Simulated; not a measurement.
# Mn3Si: properties at the relaxed cell

An exercise on one series of results from a longer session: the logs are not shown, and one member is left open.

Program: an electronic-structure code. Level of theory: DFT PBEsol, scalar-relativistic, plane waves, PAW. These are calculated values, not measurements.

2 further runs of the same task are left out: 2 set aside as unsound or not needed.

**The structure to begin with**

The structure is cubic, space group Fm-3m (No. 225). Conventional cell: a = 5.565 Å, b = 5.565 Å, c = 5.565 Å, α = 90.00°, β = 90.00°, γ = 90.00°. Around Mn (site symmetry m-3m) lie 8 Mn at 2.41 Å. Around Mn (site symmetry -43m) lie 4 Mn at 2.41 Å and 4 Si at 2.41 Å. Si (site symmetry m-3m) is surrounded by 8 Mn at 2.41 Å.

As a file:

```cif
data_structure
_symmetry_space_group_name_H-M 'P 1'
_symmetry_Int_Tables_number 1
_cell_length_a 3.9347
_cell_length_b 3.9347
_cell_length_c 3.9347
_cell_angle_alpha 60.000
_cell_angle_beta 60.000
_cell_angle_gamma 60.000
_cell_volume 43.07
loop_
_atom_site_label
_atom_site_type_symbol
_atom_site_fract_x
_atom_site_fract_y
_atom_site_fract_z
_atom_site_occupancy
Mn1 Mn 0.50000 0.50000 0.50000 1
Mn2 Mn 0.25000 0.25000 0.25000 1
Mn3 Mn 0.75000 0.75000 0.75000 1
Si1 Si 0.00000 0.00000 0.00000 1
```

This cell was relaxed beforehand with the same method: volume 10.77 Å³/atom, gap on the mesh none (metal), site moments up to 2.1 μB.

The first run:

The input, input.yaml:

```yaml
crystal:
  lattice:
    - [0.0, 2.7822564315, 2.7822564315]
    - [2.7822564315, 0.0, 2.7822564315]
    - [2.7822564315, 2.7822564315, 0.0]
  atoms:
    - { symbol: Mn, position: [0.5, 0.5, 0.5], spin: 2.36 }
    - { symbol: Mn, position: [0.25, 0.25, 0.25], spin: -0.63 }
    - { symbol: Mn, position: [0.75, 0.75, 0.75], spin: -0.63 }
    - { symbol: Si, position: [0.0, 0.0, 0.0] }
basis:
  ecutwfc: 420
kpoints:
  mp_grid: { grid: [14, 14, 14] }
  band_path:
    path:
      - [[0.0, 0.0, 0.0], [0.5, 0.0, 0.5], [0.625, 0.25, 0.625]]
      - [[0.375, 0.375, 0.75], [0.0, 0.0, 0.0], [0.5, 0.5, 0.5], [0.5, 0.25, 0.75], [0.5, 0.0, 0.5]]
    npoints: 14
hamiltonian:
  xc: pbesol
scf:
  occupations: { method: gaussian, width: 0.1 }
  n_extra_bands: 10
output:
  forces: true
  stress: true
  eigenvalues: true
  populations: true
  dos: { projected: true, de: 0.02, nscf_kmesh: { grid: [21, 21, 21] } }
  bader: true
magnetization:
  spin_polarized: true
checkpoint:
  read: start.run
  write: ck
  compress: false
  write_wavefunctions: false
  write_every: 100000
```

Run with:

```sh
dft run input.yaml --threads 1 --pin off --max-ram 2560MiB --backend cpu --events-out ev --progress --plain --runs-dir out
```

Steps of the session up to this table: Bands, states and charges; Volume × 0.97; Volume × 1.03; The cell scaled to 0.94 of its volume; The cell scaled to 1.06 of its volume.

One table of the session follows, with a row left open; its other results are not shown here.

It belongs to the step «Energy against volume». 

| volume (Å³/atom) | energy above the lowest point (meV/atom) | pressure (GPa) | largest moment (μB) |
| --- | --- | --- | --- |
| 10.123 | 31.0 | 16.02 | 1.76 |
| 10.446 | ? | ? | ? |
| 10.769 | 0.0 | -0.05 | 2.15 |
| 11.092 | 6.2 | -6.27 | 2.31 |
| 11.415 | 24.1 | -11.61 | 2.45 |

**Question.** Estimate the row for volume (Å³/atom) = 10.446.

Worked estimate for «energy above the lowest point (meV/atom)». A straight line through the neighbours (10.123, 31.0) and (10.769, 0.0) gives 31.0 + (0.0 − 31.0) × (10.446 − 10.123) / (10.769 − 10.123) = 15.5; a parabola fitted to 3 rows on both sides gives 8.3.

As computed: energy above the lowest point (meV/atom): 7.4; pressure (GPa): 7.32; largest moment (μB): 1.97. In «energy above the lowest point (meV/atom)» the line misses by +8.1 and the parabola by +0.9.

Caveats from the session: Warnings in the runs' records: stability check not made.

Run times: 6 of the runs behind this (inputs of 4 atoms) took 16 to 67 s of wall time each (median 17 s), on one thread of Arm Neoverse V2 or Intel Xeon 6975P-C (Granite Rapids). For example: PBEsol single point (4 runs), 16 to 17 s each; PBEsol cell relaxation, 67 s. Each time covers all that its run computed. The hosts were shared, so the times are rough. The program was a development build.
